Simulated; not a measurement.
## AlH₃O₃: gradients before and after relaxing the atoms

Start: a COD entry (perhaps calculated rather than measured).

```cif
data_AlH3O3
_symmetry_space_group_name_H-M 'P2_12_12_1'
_symmetry_Int_Tables_number 19
_cell_length_a 5.0635
_cell_length_b 5.1397
_cell_length_c 7.2556
_cell_angle_alpha 90.000
_cell_angle_beta 90.000
_cell_angle_gamma 90.000
loop_
_atom_site_label
_atom_site_type_symbol
_atom_site_symmetry_multiplicity
_atom_site_Wyckoff_symbol
_atom_site_fract_x
_atom_site_fract_y
_atom_site_fract_z
Al Al 4 a 0.7595 0.4950 0.0000
H5 H 4 a 0.4661 0.8075 0.2527
H9 H 4 a 0.2870 0.5450 0.5216
H13 H 4 a 0.9258 0.8225 0.2002
O17 O 4 a 0.3648 0.9650 0.2512
O21 O 4 a 0.9188 0.8184 0.4467
O25 O 4 a 0.9317 0.8162 0.0587
```

One atom of each set is listed.

The numbers come from a DFT calculation (PBE, plane waves and PAW, scalar-relativistic, 420 eV cutoff, Γ-centred 5×5×4 k-points, Fermi–Dirac smearing 0.02 eV).

The largest force at the start is 1.4 eV/Å. Relaxing the ions at fixed cell moves them by 0.055 Å at most (atom 16, H) and 0.044 Å rms. End positions:

Al (0.7518, 0.4997, 0.0004)
H5 (0.4649, 0.7975, 0.2533)
H9 (0.2860, 0.5417, 0.5203)
H13 (0.9196, 0.8310, 0.2014)
O17 (0.3674, 0.9631, 0.2501)
O21 (0.9154, 0.8217, 0.4409)
O25 (0.9264, 0.8193, 0.0641)

| site | moved (Å) | first shell before | first shell after | V_zz before (10²¹ V/m²) | η before |
| --- | --- | --- | --- | --- | --- |
| Al | 0.046 | 6 O at 1.89–1.97 Å | 6 O at 1.91–1.96 Å | -0.52 | 0.86 |
| H5 | 0.052 | 1 O at 0.96 Å | 1 O at 0.98 Å | 4.31 | 0.08 |
| H9 | 0.020 | 1 O at 1.00 Å | 1 O at 1.00 Å | 2.95 | 0.10 |
| H13 | 0.055 | 1 O at 1.03 Å | 1 O at 1.00 Å | 2.34 | 0.11 |
| O17 | 0.018 | 1 H at 0.96 Å, 2 Al at 1.91–1.92 Å; also 1 H at 1.96 Å | 1 H at 0.98 Å, 2 Al at 1.92 Å; also 1 H at 1.92 Å | 10.21 | 0.84 |
| O21 | 0.048 | 1 H at 1.00 Å, 2 Al at 1.89–1.90 Å; also 1 H at 1.79 Å | 1 H at 1.00 Å, 2 Al at 1.91–1.96 Å; also 1 H at 1.74 Å | 8.30 | 0.84 |
| O25 | 0.050 | 1 H at 1.03 Å, 2 Al at 1.91–1.97 Å; also 1 H at 1.72 Å | 1 H at 1.00 Å, 2 Al at 1.92–1.95 Å; also 1 H at 1.68 Å | 9.62 | 0.76 |

Q: What are V_zz and η after the relaxation?

A: 

| site | V_zz after | η after | change of V_zz |
| --- | --- | --- | --- |
| Al | 0.65 | 0.56 | – |
| H5 | 3.51 | 0.09 | -0.80 |
| H9 | 2.82 | 0.09 | -0.13 |
| H13 | 2.91 | 0.09 | +0.57 |
| O17 | 10.28 | 0.85 | +0.07 |
| O21 | 8.06 | 0.84 | -0.24 |
| O25 | 8.77 | 0.85 | -0.85 |

The largest change of V_zz along a kept axis is on O25, from 9.62 to 8.77. In per cent, |V_zz| changes by -19 to +24 on H, -9 to +1 on O (all sites that start above 0.5, bar those whose gradient vanishes or changes sign or whose main axis turns by over 40°). On Al the largest principal value lies along another axis in the second run, so the two V_zz can't be compared directly.

Before: At this cell the principal stresses reach 7 GPa in size with PBE, which can matter for small gradients.

Of two timed runs behind this (inputs of 28 atoms), the shorter took 52 s of wall time and the longer 2.7 min, on one thread of Arm Neoverse V2. Launch command: `dft run input.yaml --threads 1 --pin off --max-ram 3072MiB --backend cpu --events-out ev --progress --plain --runs-dir out`. The hosts were shared with other jobs. The program was a development build.
